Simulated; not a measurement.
**Hg: frozen-core PAW against all-electron methods**

```
Hg
1.0
    -2.06969    2.06969    1.80226
     2.06969   -2.06969    1.80226
     2.06969    2.06969   -1.80226
Hg
1
Direct
  0.00000 0.00000 0.00000
```

The cell is the one relaxed in the Materials Project (mp-569289), not relaxed further here; entries there can be hypothetical.

Spin–orbit coupling is left out, though it moves levels of the heavy atoms by tenths of an eV or more.

Methods: DFT, r2SCAN, PAW with the program's default frozen-core files, scalar-relativistic; DFT, r2SCAN, all-electron PAW with datasets made for the crystal, scalar-relativistic; DFT, r2SCAN, all-electron LAPW, scalar-relativistic.

For PAW: a Γ-centred 13×13×13 k mesh, Fermi–Dirac smearing of 0.08 eV, cutoff 500 eV, no spin polarisation; the PAW files were made with PBE, and the program remakes their frozen cores for this functional. The crystal-made all-electron datasets (AE datasets) take a cutoff of 260 eV at this cell. LAPW targets a basis error of 0.5 meV/atom. The runs share mesh, smearing and spin set-up. Plane-wave (PAW) pressures include the program's estimate of the Pulay term.

Stress and pressure are positive in compression.

Levels count from the Fermi level.

```csv
quantity,PAW,AE datasets,LAPW
pressure (GPa),-1.44,-1.43,-1.43
stress xx (GPa),-1.55,-1.54,-1.54
stress zz (GPa),-1.23,-1.22,-1.22
highest filled level at M (eV),-5.902,-5.902,-5.902
lowest empty level at M (eV),1.049,1.046,1.046
highest filled level at Γ (eV),-6.158,-6.158,-6.158
lowest empty level at Γ (eV),12.052,12.048,12.048
highest filled level at X (eV),-0.524,-0.523,-0.523
lowest empty level at X (eV),9.810,9.808,9.808
```

PAW's pressure differs from the LAPW value by about 0.01 GPa or less.

Run times: 3 timed runs behind this took 17 to 24 s of wall time each, on one thread of Arm Neoverse V2. Launch command: `dft run input.yaml --threads 1 --pin off --max-ram 2048MiB --backend cpu --events-out ev --progress --plain --runs-dir out`. The hosts were shared, so the times are rough. The program was a development build.
